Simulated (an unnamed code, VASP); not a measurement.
**RbH: VASP beside the unnamed code**

```
Rb H
1.0
     0.00000    3.01850    3.01850
     3.01850    0.00000    3.01850
     3.01850    3.01850    0.00000
Rb H
1 1
Direct
  0.00000 0.00000 0.00000
  0.50000 0.50000 0.50000
```

Alike in both runs: task relaxation of cell and atoms; functional PBE; k mesh 8 × 8 × 8; occupations gaussian, width 0.02 eV; no spin polarisation.

|  | VASP | unnamed code |
| --- | --- | --- |
| version | VASP 6.6.1 | unnamed code |
| potentials or method | VASP PAW PBE potentials, release 64 (Rb_sv, H) | scalar-relativistic, plane waves, PAW |
| plane-wave cutoff (eV) | 600 | 420 |
| valence electrons in the cell | 10 | 10 |

The unnamed code gave:

| Quantity | Value |
| --- | --- |
| gap on the k mesh at the Fermi level, each at its own relaxed structure (eV) | 2.92 |
| relaxed volume (Å³/atom) | 27.60 |
| relaxed cell length with the largest relative difference (Å) | 4.274 |

**Question.** Estimate VASP's values.

**Answer.** gap on the k mesh at the Fermi level, each at its own relaxed structure (eV): 2.92; relaxed volume (Å³/atom): 27.70; relaxed cell length with the largest relative difference (Å): 4.279.

A k mesh can miss the band edges. Zero-point motion and thermal expansion aren't in these numbers. As with any semilocal functional, this PBE gap is likely too small.

Time and hardware:

|  | VASP | unnamed code |
| --- | --- | --- |
| wall time | not given | 1.8 s |
| run on | 1 core | 2 threads |
| processor | Intel Xeon Platinum 8559C (Emerald Rapids) | Arm Neoverse V2 |
| launch command | `mpirun -np 1 vasp_std > vasp.out` | `dft run input.yaml --threads 2 --pin off --max-ram 6144MiB --backend cpu --events-out ev --progress --plain --runs-dir out` |

Each time is that of a single run on a host shared with other jobs, which can slow it. The unnamed code's time covers its whole relaxation, of 3 steps. The unnamed code was a development build.
